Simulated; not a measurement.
# GePd: what a change does to the field gradients

Base: an entry of the Crystallography Open Database (COD), its atoms then relaxed with PBE in this cell.

```yaml
crystal:
  lattice:
    - [5.78200, 0.00000, 0.00000]
    - [0.00000, 3.48100, 0.00000]
    - [0.00000, 0.00000, 6.25900]
  atoms:
    - { symbol: Ge, position: [0.81708, 0.75000, 0.57542] }
    - { symbol: Ge, position: [0.18292, 0.25000, 0.42458] }
    - { symbol: Ge, position: [0.68292, 0.25000, 0.07542] }
    - { symbol: Ge, position: [0.31708, 0.75000, 0.92458] }
    - { symbol: Pd, position: [0.99349, 0.75000, 0.18856] }
    - { symbol: Pd, position: [0.00651, 0.25000, 0.81144] }
    - { symbol: Pd, position: [0.50651, 0.25000, 0.68856] }
    - { symbol: Pd, position: [0.49349, 0.75000, 0.31144] }
```

Sites (sets of like atoms) are named by element and the number of their first atom in this list.

The numbers come from a DFT calculation (PBE, plane waves and PAW, scalar-relativistic, 420 eV cutoff, Γ-centred 8×13×8 k-points, Fermi–Dirac smearing 0.05 eV).

Gradients in 10²¹ V/m²:

| site | atoms | V_zz base | η base | V_zz variant | η variant |
| --- | --- | --- | --- | --- | --- |
| Ge | 1, 2, 3, 4 | -6.10 | 0.17 | -6.43 | 0.13 |
| Pd | 5, 6, 7, 8 | 1.91 | 0.84 | 1.97 | 0.11 |

(1) Which change was made?
A. z compressed by 1 %, ions relaxed
B. volume scaled by 1.06, ions relaxed
C. volume scaled by 0.98, ions relaxed
D. z stretched by 3 %, ions relaxed

Results:

(1) D. The largest change of V_zz is on Ge, from -6.10 to -6.43. The whole tensor moves most on Pd, by 0.94 along its most changed direction. In per cent, |V_zz| changes by +5 on Ge (all sites that start above 2). On Pd V_xx and V_yy change places (or their axes turn by over 50°), so the two values of η hide a larger change.

With no gap above 0.1 eV, as in a metal, the gradients can converge slowly in k. Without spin–orbit coupling (the program notes it for Pd) the gradients can shift by some per cent, and by up to a factor of two, as the program warns. With these PAW files V_zz is typically within 2 to 3 % of all-electron values, but misses above 10 % occur on Pd.
For the base: At this cell the PBE pressure is 7 GPa, so with PBE the cell would grow if it were relaxed.

Time and hardware: 5 timed runs behind this (inputs of 8 atoms) needed 2 to 5 min of wall time each (median 2.9 min), on one thread of Intel Xeon Platinum 8488C (Sapphire Rapids). Launch command: `dft run input.yaml --threads 1 --pin off --max-ram 3072MiB --backend cpu --events-out ev --progress --plain --runs-dir out`. The hosts were shared with other jobs. The program was a development build.
